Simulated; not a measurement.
## Ba: what changed settings do

All trials start from this input:

```yaml
crystal:
  lattice:
    - [4.3116136979, 0.0, 0.0]
    - [-2.155806849, 3.7339669937, 0.0]
    - [0.0, 0.0, 3.9134133]
  atoms:
    - { symbol: Ba, position: [0.0, 0.0, 0.0] }
basis:
  ecutwfc: 420
kpoints:
  mp_grid: { grid: [6, 6, 4] }
hamiltonian:
  xc: pbe
scf:
  occupations: { method: gaussian, width: 0.1 }
output:
  forces: true
  stress: true
  eigenvalues: true
```

Command:

```bash
dft run input.yaml --threads 1 --pin off --max-ram 1331MiB --backend cpu --events-out ev --progress --plain --runs-dir out
```

The run converges in 6 SCF iterations on 21 irreducible k-points: pressure 0.03 GPa, no gap.

Settings here are deliberately varied, not converged. Each trial's input is given as a difference from the reference's; energies are extrapolated to zero smearing where there is one, and pressure is positive in compression.

Question: Trial 1:

```diff
 basis:
-  ecutwfc: 420
+  ecutwfc: "10 Ha"
 kpoints:
-  mp_grid: { grid: [6, 6, 4] }
+  mp_grid: { grid: [3, 3, 2] }
 hamiltonian:
-  xc: pbe
+  xc: rpbe
+  dispersion: d4
 scf:
-  occupations: { method: gaussian, width: 0.1 }
+  occupations: { method: gaussian, width: 0.0064 }
+  lower_state_search: standard
+  mixing: { preconditioner: local_kerker }
+  max_iter: 88
+magnetization:
+  spin_polarized: true
+  initial_magnetization: 2.0
```

How does this run end?

Answer: The run converges in 13 SCF iterations on 6 irreducible k-points: pressure -1.05 GPa, no gap, cell moment 1.11 μB. It warns that the cutoff lies under the recommended one, 420 eV for these potentials.

Question: Trial 2:

```diff
 hamiltonian:
-  xc: pbe
+  xc: revpbe
```

What does the program give?

Answer: The run converges in 6 SCF iterations on 21 irreducible k-points: pressure 0.52 GPa, no gap.

Question: Trial 3:

```diff
 basis:
-  ecutwfc: 420
+  ecutwfc: 410
 kpoints:
-  mp_grid: { grid: [6, 6, 4] }
+  mp_grid: { grid: [3, 3, 4] }
 scf:
+  n_extra_bands: -2
+  mixing: { beta: 0.036, ndim: 20, globalisation: backtrack }
+  initial_density: { chi_scale: 0, normalization: atom }
+  max_iter: 51
```

How does this run end?

Answer: The program refuses the input:

```text
Error: YAML parse error: error: line 16 column 18: invalid u64
```

Next try, with these keys changed back:

```diff
 scf:
-  n_extra_bands: -2
```

The run converges in 11 SCF iterations on 9 irreducible k-points: energy 32.5 meV per atom above the reference, pressure -0.61 GPa, no gap. It warns that the cutoff lies under the recommended one, 420 eV for these potentials.

Question: Trial 4:

```diff
 kpoints:
-  mp_grid: { grid: [6, 6, 4] }
+  mp_grid: { grid: [3, 3, 2], shift: [0.25, 0.25, 0.25] }
 hamiltonian:
-  xc: pbe
+  xc: pbesol
 scf:
+  mixing: { beta: 0.084, preconditioner: local_kerker }
+  initial_density: { chi_scale: 0, normalization: atom }
+  eigensolver: { real_solve: false }
+  max_iter: 60
 output:
-  forces: true
+  forces: false
```

What does the program give?

Answer: The run converges in 7 SCF iterations on 12 irreducible k-points: pressure -0.69 GPa, gap on the sampled k-points 0.44 eV (the reference is a metal, so it comes from the sampling or the changed settings). It warns that the mesh lowers the symmetry.

Question: Trial 5:

```diff
 kpoints:
-  mp_grid: { grid: [6, 6, 4] }
+  mp_grid: { grid: [3, 3, 1] }
 scf:
+  mixing: { beta: 0.24, globalisation: backtrack }
+  initial_density: { chi_scale: 0, normalization: atom }
+  max_iter: 78
+accuracy: normal
```

What does the program give?

Answer: The program refuses the input:

```text
Error: YAML parse error: error: line 23 column 1: unknown variant `normal`, expected one of low, medium, high
```

Next try, with these keys changed back:

```diff
-accuracy: normal
```

The run converges in 9 SCF iterations on 3 irreducible k-points: energy 224 meV per atom below the reference, pressure 3.96 GPa, no gap.

Question: Trial 6 (the one atom moved, which only shifts the crystal as a whole):

```diff
 crystal:
   atoms:
-    - { symbol: Ba, position: [0.0, 0.0, 0.0] }
+    - { symbol: Ba, position: [0.049623237, 0.0638955017, -0.0187427384] }
 basis:
-  ecutwfc: 420
+  ecutwfc: "15 Ha"
 kpoints:
-  mp_grid: { grid: [6, 6, 4] }
+  mp_grid: { grid: [2, 1, 3] }
 hamiltonian:
-  xc: pbe
+  xc: rpbe
 scf:
-  occupations: { method: gaussian, width: 0.1 }
+  occupations: { method: cold, width: 0.0037 }
```

What does the program give?

Answer: The run converges in 6 SCF iterations on 4 irreducible k-points: pressure 0.56 GPa, gap on the sampled k-points 0.42 eV (the reference is a metal, so it comes from the sampling or the changed settings). It warns that the cutoff lies under the recommended one, 420 eV for these potentials; that the mesh lowers the symmetry.

Wall times, where recorded: RPBE single point, 2.9 s; PBEsol single point, 3.1 s; RPBE+D4 single point, 3.9 s; PBE single point (3 runs), 3.4 to 4 s each; revPBE single point, 4.1 s. They ran on one thread (processor not recorded). This isn't a like-for-like benchmark. The program was a development build.
